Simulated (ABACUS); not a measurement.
Runs of ABACUS 3.10.1 on PtSe2 (Sudovikovite). It takes space group P-3m1 (No. 164, trigonal). The conventional cell has a = 3.724 Å, b = 3.724 Å, c = 5.062 Å, α = 90.00°, β = 90.00°, γ = 120.00°. Pt (site symmetry -3m) is surrounded by 6 Se at 2.49 Å. Around Se (site symmetry 3m) lie 3 Pt at 2.49 Å. 

```tsv
task	level	potentials or basis	spin	cell	k mesh	cutoff (eV)	SCF threshold on the density	eigensolver	mixing share	symmetry key	path	mesh quality	gap on the mesh (eV)	pressure (GPa)	relaxed volume (Å³/atom)	largest force (eV/Å)
single point	LDA	GBRV ultrasoft 1.5 LDA, plane waves	off	as given	6 × 6 × 4	544	1e-08	dav	0.7	1	-	not flagged	none	-0.8	-	0.20
relaxation of cell and atoms	r2SCAN	SG15 ONCV 1.2 PBE, plane waves	off	relaxed	5 × 5 × 3	1374	1e-08	dav	0.7	1	-	not flagged	0.51	0.0	21.97	0.01
single point	PBE	unnamed-code NC PBE, TZDP LCAO (the cutoffs set its grid)	off	as given	7 × 7 × 5	1361	1e-07	scalapack_gvx	0.7	1	-	not flagged	none	8.1	-	0.76
single point	PBE	PseudoDojo NC SR 0.4.1 PBE standard, DZP LCAO (the cutoffs set its grid)	off	as given	7 × 7 × 5	1361	1e-07	genelpa	0.7	1	-	not flagged	none	(a)	-	0.96
single point	r2SCAN	SG15 ONCV 1.2 PBE, plane waves	off	as given	5 × 5 × 3	1374	1e-08	dav	0.7	1	-	coarse	none	5.1	-	0.36
relaxation of cell and atoms	PBE	unnamed-code NC PBE, TZDP LCAO (the cutoffs set its grid)	off	relaxed	7 × 7 × 5	1361	1e-07	genelpa	0.7	1	-	not flagged	0.61	0.1	24.39	0.01
single point	PBE	PseudoDojo NC SR 0.4.1 PBE standard, plane waves	off	as given	8 × 8 × 5	1184	1e-08	dav	0.7	1	-	not flagged	none	7.2	-	(b)
relaxation of cell and atoms	LDA	GBRV ultrasoft 1.5 LDA, plane waves	off	relaxed	6 × 6 × 4	544	1e-08	dav	0.7	1	-	not flagged	none	0.0	19.24	0.01
```

Alike in all rows: smearing fermi-dirac 0.05 eV.

Question: Fill in the values left out.

Answer: (a) 9.9; (b) 0.60.

Caveats: some runs use coarse meshes; the atomic orbitals were generated for these runs and aren't a published set (some runs); the basis of atomic orbitals isn't converged, which shifts pressures, moduli and gaps (some runs); the potentials were made for another functional, which shifts forces and pressure (some runs); spin-orbit coupling is left out, which moves the levels of the heavy elements (some runs); an odd mesh through Γ misses points on the zone boundary, where band edges often lie (some runs); the volume moved by over 15 % (some runs); this functional lacks dispersion, which binds the layers, so the pressure and a relaxed spacing across them are unreliable, and here the layers came unbound (some runs).

A k mesh can miss the band edges, and the runs leave out spin-orbit coupling on Pt, Se.

A gap of «none» marks a metal or a gap under the smearing width.

Not every run made on this cell is shown here.

Wall times with 3 atoms in the input: PBE band structure (2 runs), 5 to 15 s each; LDA band structure, 15 s; r2SCAN band structure, 26 s; PBE single point, 54 s; PBE cell relaxation, 2.8 min; LDA cell relaxation, 4.9 min; r2SCAN cell relaxation, 8.2 min. They ran on 4 MPI ranks of various AMD EPYC and Intel Xeon processors. Launch command of the longest: `OMP_NUM_THREADS=1 mpirun -np 4 abacus > log`. Each time covers all that its run computed. The hosts were shared with other jobs, which can slow a run.
